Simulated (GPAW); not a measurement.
# TiPd (Pm-3m) in GPAW: reference runs

How does TiPd come out in PBEsol? The cell is run as given and disturbed.

Program: GPAW 26.7.0. These are calculated values, not measurements. Logs are shortened: lines on timing, memory, paths and dates and some standing lists are left out, and cuts for length are marked. The log counts tension as positive stress, the text compression.

## 1. Starting point

It takes space group Pm-3m (No. 221, cubic). Conventional cell: a = 3.180 Å, b = 3.180 Å, c = 3.180 Å, α = 90.00°, β = 90.00°, γ = 90.00°. Pd (site symmetry m-3m) is surrounded by 8 Ti at 2.75 Å. Ti (site symmetry m-3m) has 8 Pd at 2.75 Å as nearest neighbours.

## 2. Single point, PBEsol

run.py

```python
from ase import Atoms
from ase.dft.bandgap import bandgap
from ase.io import write
from ase.units import GPa
from gpaw import GPAW, PW, setup_paths

setup_paths.insert(0, '.')

atoms = Atoms(['Pd', 'Ti'],
              cell=[[3.18, 0.0, 0.0],
                    [0.0, 3.18, 0.0],
                    [0.0, 0.0, 3.18]],
              scaled_positions=[[0.0, 0.0, 0.0],
                                [0.5, 0.5, 0.5]],
              pbc=True)

calc = GPAW(mode=PW(600),
            xc='PBEsol',
            kpts={'size': (8, 8, 8), 'gamma': True},
            occupations={'name': 'fermi-dirac', 'width': 0.05},
            nbands=27,
            convergence={'density': 1e-05, 'energy': 1e-05},
            maxiter=150,
            txt='gpaw.txt')
atoms.calc = calc
energy = atoms.get_potential_energy()
forces = atoms.get_forces()
stress = atoms.get_stress()
calc.write('gs.gpw')
write('result.traj', atoms)
print(f'Energy: {energy:.6f} eV')
print('Forces (eV/A):')
print(forces.round(4))
print('Stress (GPa):', (stress / GPa).round(3))
print('Fermi level:', round(calc.get_fermi_level(), 4), 'eV')
print(f'Gap: {bandgap(calc)[0]:.4f} eV, direct: {bandgap(calc, direct=True)[0]:.4f} eV')
```

Potentials or basis: PAW data sets generated in the run's folder for this functional, pw.

The run is started by

```bash
gpaw-setup -f PBEsol Pd Ti
OMP_NUM_THREADS=1 python run.py
```

gpaw.txt:

```text
__  _  _
 | _ |_)|_||  |
 |__||  | ||/\| - 26.7.0

Input parameters:
  mode=PW(ecut=600.0),
  convergence={'density': 1e-05, 'energy': 1e-05},
  kpts=MonkhorstPack(size=(8, 8, 8), gamma=True),
  maxiter=150,
  nbands=27,
  occupations=Occupations(name='fermi-dirac', width=0.05),
  xc=XC(name='PBEsol')

Diagonalizing LCAO Hamiltonian
Converting LCAO to pw mode
   .-------.
  /|       |
 * |       |
 | |  Ti   |
 | .-------.
 |/       /
 Pd------*

Atoms  # Å, Bohr magnetons
|   | symbol |        x |        y |        z |    initial magnetic moments |
|---|--------|----------|----------|----------|-----------------------------|
| 0 |     Pd | 0.000000 | 0.000000 | 0.000000 | ( 0.0000,  0.0000,  0.0000) |
| 1 |     Ti | 1.590000 | 1.590000 | 1.590000 | ( 0.0000,  0.0000,  0.0000) |

Unit cell  # Å
| periodic |        x |        y |        z |  lengths |    angles |
|----------|----------|----------|----------|----------|-----------|
|      yes | 3.180000 | 0.000000 | 0.000000 | 3.180000 | 90.000000 |
|      yes | 0.000000 | 3.180000 | 0.000000 | 3.180000 | 90.000000 |
|      yes | 0.000000 | 0.000000 | 3.180000 | 3.180000 | 90.000000 |

Number of symmetries: 48
Symmetry operations  # r_c * U_cc + t_c -> r_c
|    | kind |            matrix            |
|----|------|------------------------------|
|  0 |  E   |  1, 0, 0,  0, 1, 0,  0, 0, 1 |
|  1 |  σ   |  1, 0, 0,  0, 1, 0,  0, 0,-1 |
|  2 |  σ   |  1, 0, 0,  0, 0, 1,  0, 1, 0 |
|  3 |  C4  |  1, 0, 0,  0, 0, 1,  0,-1, 0 |
|  4 |  C4  |  1, 0, 0,  0, 0,-1,  0, 1, 0 |
|  5 |  σ   |  1, 0, 0,  0, 0,-1,  0,-1, 0 |
|  6 |  σ   |  1, 0, 0,  0,-1, 0,  0, 0, 1 |
|  7 |  C2  |  1, 0, 0,  0,-1, 0,  0, 0,-1 |
|  8 |  σ   |  0, 1, 0,  1, 0, 0,  0, 0, 1 |
|  9 |  C2  |  0, 1, 0,  1, 0, 0,  0, 0,-1 |
| 10 |  C3  |  0, 1, 0,  0, 0, 1,  1, 0, 0 |
| 11 |  S6  |  0, 1, 0,  0, 0, 1, -1, 0, 0 |
| 12 |  S6  |  0, 1, 0,  0, 0,-1,  1, 0, 0 |
| 13 |  C3  |  0, 1, 0,  0, 0,-1, -1, 0, 0 |
| 14 |  C4  |  0, 1, 0, -1, 0, 0,  0, 0, 1 |
| 15 |  S4  |  0, 1, 0, -1, 0, 0,  0, 0,-1 |
| 16 |  C3  |  0, 0, 1,  1, 0, 0,  0, 1, 0 |
| 17 |  S6  |  0, 0, 1,  1, 0, 0,  0,-1, 0 |
| 18 |  σ   |  0, 0, 1,  0, 1, 0,  1, 0, 0 |
| 19 |  C4  |  0, 0, 1,  0, 1, 0, -1, 0, 0 |
| 20 |  C2  |  0, 0, 1,  0,-1, 0,  1, 0, 0 |
| 21 |  S4  |  0, 0, 1,  0,-1, 0, -1, 0, 0 |
| 22 |  S6  |  0, 0, 1, -1, 0, 0,  0, 1, 0 |
| 23 |  C3  |  0, 0, 1, -1, 0, 0,  0,-1, 0 |
| 24 |  S6  |  0, 0,-1,  1, 0, 0,  0, 1, 0 |
| 25 |  C3  |  0, 0,-1,  1, 0, 0,  0,-1, 0 |
| 26 |  C4  |  0, 0,-1,  0, 1, 0,  1, 0, 0 |
| 27 |  σ   |  0, 0,-1,  0, 1, 0, -1, 0, 0 |
| 28 |  S4  |  0, 0,-1,  0,-1, 0,  1, 0, 0 |
| 29 |  C2  |  0, 0,-1,  0,-1, 0, -1, 0, 0 |
| 30 |  C3  |  0, 0,-1, -1, 0, 0,  0, 1, 0 |
| 31 |  S6  |  0, 0,-1, -1, 0, 0,  0,-1, 0 |
| 32 |  C4  |  0,-1, 0,  1, 0, 0,  0, 0, 1 |
| 33 |  S4  |  0,-1, 0,  1, 0, 0,  0, 0,-1 |
| 34 |  S6  |  0,-1, 0,  0, 0, 1,  1, 0, 0 |
| 35 |  C3  |  0,-1, 0,  0, 0, 1, -1, 0, 0 |
| 36 |  C3  |  0,-1, 0,  0, 0,-1,  1, 0, 0 |
| 37 |  S6  |  0,-1, 0,  0, 0,-1, -1, 0, 0 |
| 38 |  σ   |  0,-1, 0, -1, 0, 0,  0, 0, 1 |
| 39 |  C2  |  0,-1, 0, -1, 0, 0,  0, 0,-1 |
| 40 |  σ   | -1, 0, 0,  0, 1, 0,  0, 0, 1 |
| 41 |  C2  | -1, 0, 0,  0, 1, 0,  0, 0,-1 |
| 42 |  C2  | -1, 0, 0,  0, 0, 1,  0, 1, 0 |
| 43 |  S4  | -1, 0, 0,  0, 0, 1,  0,-1, 0 |
| 44 |  S4  | -1, 0, 0,  0, 0,-1,  0, 1, 0 |
| 45 |  C2  | -1, 0, 0,  0, 0,-1,  0,-1, 0 |
| 46 |  C2  | -1, 0, 0,  0,-1, 0,  0, 0, 1 |
| 47 |  i   | -1, 0, 0,  0,-1, 0,  0, 0,-1 |

BZ-sampling:
  Number of BZ points: 512
  Number of IBZ points: 35

  Monkhorst-Pack size: [8, 8, 8]
  Monkhorst-Pack shift: [0.0625, 0.0625, 0.0625]

K-points  # in reciprocal-cell coordinates
|     |                                coordinates |     weight |
|-----|--------------------------------------------|------------|
|   0 | (  0.00000000,   0.00000000,   0.00000000) | 0.00195312 |
|   1 | (  0.12500000,   0.00000000,   0.00000000) | 0.01171875 |
|   2 | (  0.12500000,   0.12500000,   0.00000000) | 0.02343750 |
|   3 | (  0.12500000,   0.12500000,   0.12500000) | 0.01562500 |
|   4 | (  0.25000000,   0.00000000,   0.00000000) | 0.01171875 |
|   5 | (  0.25000000,   0.12500000,   0.00000000) | 0.04687500 |
|   6 | (  0.25000000,   0.12500000,   0.12500000) | 0.04687500 |
|   7 | (  0.25000000,   0.25000000,   0.00000000) | 0.02343750 |
|   8 | (  0.25000000,   0.25000000,   0.12500000) | 0.04687500 |
|   9 | (  0.25000000,   0.25000000,   0.25000000) | 0.01562500 |
| ... |                                            |            |
|  34 | (  0.50000000,   0.50000000,   0.50000000) | 0.00195312 |

Plane wave coefficients: 1108
Cutoff: 600.0 eV

Spin-components: 1 (collinear spins)
Bands:           27
Projectors:      12
Spin-degeneracy: 2
Datatype:        complex128

Parallelization:
  kpt:    1
  domain: 1
  band:   1

Density:
  Valence electrons: 28.0
  Components: 1
  Grid points: [18 18 18]
  Charge: 0.0  # |e|

Potential:
  Grid points: [18 18 18]

species:
  Pd:
    name:    Palladium
    Z:       46.0
    valence: 16
    core:    30
    charge:  0.0  # [|e|]
    compensation charges:
      type: gauss
      rc: 0.38  # [Å]
      lmax: 2
    cutoffs:
      filter: 2.38  # [Å]
      core: 2.28  # [Å]
    projectors
    | kind |    occ | energy [eV] | rcut [Å] |
    |------|--------|-------------|----------|
    |   5s |  0.000 |      -3.290 |    1.228 |
    |   4p |  6.000 |     -51.151 |    1.360 |
    |   5p |  0.000 |      -0.235 |    1.360 |
    |   4d | 10.000 |      -4.049 |    1.228 |
    |    s |        |      23.922 |    1.228 |
    |    d |        |      23.162 |    1.228 |

    Using partial waves for Pd as LCAO basis

  Ti:
    name:    Titanium
    Z:       22.0
    valence: 12
    core:    10
    charge:  0.0  # [|e|]
    compensation charges:
      type: gauss
      rc: 0.38  # [Å]
      lmax: 2
    cutoffs:
      filter: 2.23  # [Å]
      core: 1.02  # [Å]
    projectors
    | kind |    occ | energy [eV] | rcut [Å] |
    |------|--------|-------------|----------|
    |   3s |  2.000 |     -62.441 |    1.270 |
    |   4s |  2.000 |      -4.477 |    1.270 |
    |   3p |  6.000 |     -38.776 |    1.058 |
    |   4p |  0.000 |      -1.449 |    1.058 |
    |   3d |  2.000 |      -4.275 |    1.058 |
    |    d |        |      22.937 |    1.058 |

    Using partial waves for Ti as LCAO basis

Reference energy: -160358.347833  # eV

eigensolver:
  PPCG
  Converge bands: occupied
  niter=2

density mixing:
  MSR1-Mixer
  Pratt-step length: 0.05
  Maximum mixing coefficient: 0.75
  Old densities: 10
  SVD Regularization: 0.005
  Good broyden scale: 1.0
  Trust region scale: 1.0
  Backstep threshold: 4.0
  History deletion threshold: 6.0
  Fourier metric: weight=20.0, sigma=0.015

occupation numbers:
  Fermi-Dirac:
    width: 0.0500  # eV

poisson solver:
  ecut: 4800.0  # eV

xc functional:
  name: PBEsol with 2 nearest neighbor stencil

convergence criteria:
- Maximum integral of absolute [dens]ity change: 1e-05 electrons / valence electron
- Maximum [total energy] change in last 3 cyles: 1e-05 eV / valence electron
- Maximum integral of absolute [eigenst]ate change: 4e-08 eV^2 / valence electron
maximum number of iterations: 150

SCF iterations
|iter     | |      energy | eigst |  dens |
|---------|-|-------------|-------|-------|
|iter:   1| |  -18.288338 | +0.14 |       |
|iter:   2| |  -14.292631 | -1.46 | -0.64 |
|iter:   3| |  -13.436250 | -1.99 | -1.02 |
|iter:   4| |  -12.800596 | -1.61 | -1.17 |
|iter:   5| |  -12.725021 | -2.50 | -1.62 |
|iter:   6| |  -12.695463 | -3.53 | -1.88 |
|iter:   7| |  -12.691238 | -3.26 | -2.17 |
|iter:   8| |  -12.686798 | -4.19 | -2.29 |
|iter:   9| |  -12.686452 | -5.00 | -2.77 |
|iter:  10| |  -12.686466 | -6.30 | -3.47 |
|iter:  11| |  -12.686486c| -6.65 | -3.81 |
|iter:  12| |  -12.686485c| -7.92c| -5.01c|

Converged in 12 steps
Energy contributions relative to reference atoms: (reference = -160358.347833)

Energy contributions:
  Kinetic:          -4.979560
  Coulomb:          -1.683678
  Zero:             -0.048438
  External:          0.000000
  Xc:               -5.960284
  Entropy:          -0.029049
  Spinorbit:         0.000000
  ----------------------------
  Free energy:     -12.701010
  Extrapolated:    -12.686485

dipole moment: (-9.555089, -9.555089, -9.555089)  # |e|*Ang

Fermi level: 9.420
Eigenvalues  # (at kpt = [0.000, 0.000, 0.000])
| band index |      eig [eV] | occ [0-2] |
|------------|---------------|-----------|
|          0 |       -47.851 |     2.000 |
|        ... |               |           |
|          5 |       -24.115 |     2.000 |
|          6 |       -24.115 |     2.000 |
|          7 |         2.143 |     2.000 |
|          8 |         4.367 |     2.000 |
|          9 |         4.367 |     2.000 |
|         10 |         6.470 |     2.000 |
|         11 |         6.470 |     2.000 |
|         12 |         6.470 |     2.000 |
|         13 |         9.895 |     0.000 |
|         14 |         9.895 |     0.000 |
|         15 |        11.572 |     0.000 |
|         16 |        11.572 |     0.000 |
|         17 |        11.572 |     0.000 |
|         18 |        17.413 |     0.000 |
|         19 |        17.413 |     0.000 |
|         20 |        17.413 |     0.000 |
|        ... |               |           |
|         26 |        27.227 |     0.000 |

No gap
No difference between direct/indirect transitions

Forces  # eV/Ang
|        x |        y |        z |
|----------|----------|----------|
| -0.00000 | -0.00000 | -0.00000 |  # Pd   0
|  0.00000 |  0.00000 |  0.00000 |  # Ti   1

Stress tensor  # eV/Ang^3
|        x |        y |        z |
|----------|----------|----------|
| 0.042475 | 0.000000 | 0.000000 |
| 0.000000 | 0.042475 | 0.000000 |
| 0.000000 | 0.000000 | 0.042475 |

# Writing to gs.gpw (mode='')
```

It took 34 s on 1 thread of Intel Xeon Platinum 8259CL at 2.50GHz (Skylake/Cascade Lake), shared host; peak memory 0.16 GiB.

What came out:

* Free energy: -12.7010 eV
* Pressure: -6.8 GPa
* Band gap on the k mesh: none (metal or under the smearing width)

## 3. Single point, PBEsol (atoms moved at random, drawn with an rms of 0.05 Å)

run.py: that of step 2 with these lines changed.

```diff
@@ -12,4 +12,4 @@
                     [0.0, 0.0, 3.18]],
-              scaled_positions=[[0.0, 0.0, 0.0],
-                                [0.5, 0.5, 0.5]],
+              scaled_positions=[[-0.01247, 0.003469, 0.002285],
+                                [0.511277, 0.499844, 0.500919]],
               pbc=True)
```

Potentials or basis: PAW data sets generated in the run's folder for this functional, pw.

The run is started by

```bash
gpaw-setup -f PBEsol Pd Ti
OMP_NUM_THREADS=1 python run.py
```

gpaw.txt:

```text
__  _  _
 | _ |_)|_||  |
 |__||  | ||/\| - 26.7.0

Input parameters:
  mode=PW(ecut=600.0),
  convergence={'density': 1e-05, 'energy': 1e-05},
  kpts=MonkhorstPack(size=(8, 8, 8), gamma=True),
  maxiter=150,
  nbands=27,
  occupations=Occupations(name='fermi-dirac', width=0.05),
  xc=XC(name='PBEsol')

Diagonalizing LCAO Hamiltonian
Converting LCAO to pw mode
   .-------.
  /|       |
 * |       |
 | |  Ti   |
 | .-------.
 |/       /
 *-------Pd

Atoms  # Å, Bohr magnetons
|   | symbol |         x |        y |        z |    initial magnetic moments |
|---|--------|-----------|----------|----------|-----------------------------|
| 0 |     Pd | -0.039655 | 0.011031 | 0.007266 | ( 0.0000,  0.0000,  0.0000) |
| 1 |     Ti |  1.625861 | 1.589504 | 1.592922 | ( 0.0000,  0.0000,  0.0000) |

Unit cell  # Å
| periodic |        x |        y |        z |  lengths |    angles |
|----------|----------|----------|----------|----------|-----------|
|      yes | 3.180000 | 0.000000 | 0.000000 | 3.180000 | 90.000000 |
|      yes | 0.000000 | 3.180000 | 0.000000 | 3.180000 | 90.000000 |
|      yes | 0.000000 | 0.000000 | 3.180000 | 3.180000 | 90.000000 |

Number of symmetries: 1
Symmetry operations  # r_c * U_cc + t_c -> r_c
|   | kind |            matrix            |
|---|------|------------------------------|
| 0 |  E   |  1, 0, 0,  0, 1, 0,  0, 0, 1 |

BZ-sampling:
  Number of BZ points: 512
  Number of IBZ points: 260

  Monkhorst-Pack size: [8, 8, 8]
[... 122 lines left out ...]
- Maximum integral of absolute [dens]ity change: 1e-05 electrons / valence electron
- Maximum [total energy] change in last 3 cyles: 1e-05 eV / valence electron
- Maximum integral of absolute [eigenst]ate change: 4e-08 eV^2 / valence electron
maximum number of iterations: 150

SCF iterations
|iter     | |      energy | eigst |  dens |
|---------|-|-------------|-------|-------|
|iter:   1| |  -18.285349 | +0.14 |       |
|iter:   2| |  -14.287506 | -1.46 | -0.64 |
|iter:   3| |  -13.422433 | -1.98 | -1.02 |
|iter:   4| |  -12.790700 | -1.60 | -1.17 |
|iter:   5| |  -12.716161 | -2.51 | -1.62 |
|iter:   6| |  -12.686874 | -3.51 | -1.88 |
|iter:   7| |  -12.682679 | -3.28 | -2.18 |
|iter:   8| |  -12.678468 | -4.18 | -2.30 |
|iter:   9| |  -12.678165 | -5.03 | -2.79 |
|iter:  10| |  -12.678179 | -6.26 | -3.50 |
|iter:  11| |  -12.678195c| -6.79 | -3.90 |
|iter:  12| |  -12.678195c| -7.90c| -5.01c|

Converged in 12 steps
Energy contributions relative to reference atoms: (reference = -160358.347833)

Energy contributions:
  Kinetic:          -4.809430
  Coulomb:          -1.811661
  Zero:             -0.049371
  External:          0.000000
  Xc:               -5.993133
  Entropy:          -0.029200
  Spinorbit:         0.000000
  ----------------------------
  Free energy:     -12.692795
  Extrapolated:    -12.678195

dipole moment: (9.197906, -9.441451, -9.475380)  # |e|*Ang

Fermi level: 9.419
Eigenvalues  # (at kpt = [0.000, 0.000, 0.000])
| band index |      eig [eV] | occ [0-2] |
|------------|---------------|-----------|
|          0 |       -47.843 |     2.000 |
|        ... |               |           |
|          5 |       -24.108 |     2.000 |
|          6 |       -24.107 |     2.000 |
|          7 |         2.146 |     2.000 |
|          8 |         4.353 |     2.000 |
|          9 |         4.373 |     2.000 |
|         10 |         6.452 |     2.000 |
[... 8 lines left out ...]
|         19 |        17.418 |     0.000 |
|         20 |        17.467 |     0.000 |
|        ... |               |           |
|         26 |        27.289 |     0.000 |

No gap
No difference between direct/indirect transitions

Forces  # eV/Ang
|        x |        y |        z |
|----------|----------|----------|
|  0.21294 | -0.03298 | -0.01244 |  # Pd   0
| -0.21314 |  0.03297 |  0.01241 |  # Ti   1

Stress tensor  # eV/Ang^3
|        x |         y |         z |
|----------|-----------|-----------|
| 0.041529 |  0.000200 |  0.000075 |
| 0.000200 |  0.040622 | -0.000012 |
| 0.000075 | -0.000012 |  0.040602 |

# Writing to gs.gpw (mode='')
```

Run time: 3.1 min. Hardware: 1 thread of Intel Xeon Platinum 8259CL at 2.50GHz (Skylake/Cascade Lake), shared host; peak memory 0.32 GiB.

Results:

- Free energy: -12.6928 eV
- Pressure: -6.6 GPa
- Largest force: 0.216 eV/Å
- Band gap on the k mesh: none (metal or under the smearing width)

Forces in eV/Å, atoms in the order of the input:
```
Pd   0.213 -0.033 -0.012
Ti  -0.213  0.033  0.012
```

Stress tensor (GPa, compression positive):
```
-6.65 -0.03 -0.01
-0.03 -6.51  0.00
-0.01  0.00 -6.51
```

Levels at points of the mesh, in eV from the Fermi level:
```
           k point  band 10  band 11  band 12  band 13  band 14  band 15  band 16  band 17  band 18  band 19
(0.00, 0.00, 0.00)    -5.05    -2.97    -2.95    -2.95     0.45     0.49     2.15     2.15     2.17     8.00
(0.00, 0.00, 0.50)    -3.44    -3.28    -3.27    -2.58    -0.78    -0.54     0.42     0.43     1.57     2.90
(0.00, 0.50, 0.00)    -3.44    -3.28    -3.27    -2.58    -0.78    -0.54     0.42     0.43     1.57     2.90
(0.00, 0.50, 0.50)    -3.87    -3.87    -1.90    -0.71     0.48     0.48     0.89     2.17     2.17     2.29
(0.50, 0.00, 0.00)    -3.44    -3.26    -3.26    -2.58    -0.79    -0.54     0.40     0.40     1.57     2.92
(0.50, 0.00, 0.50)    -3.89    -3.88    -1.89    -0.70     0.44     0.50     0.96     2.19     2.20     2.29
(0.50, 0.50, 0.00)    -3.89    -3.88    -1.89    -0.70     0.44     0.50     0.96     2.19     2.20     2.29
(0.50, 0.50, 0.50)    -4.30    -1.85    -1.85    -1.64    -1.64    -1.64     2.35     2.35     6.73     8.04
```
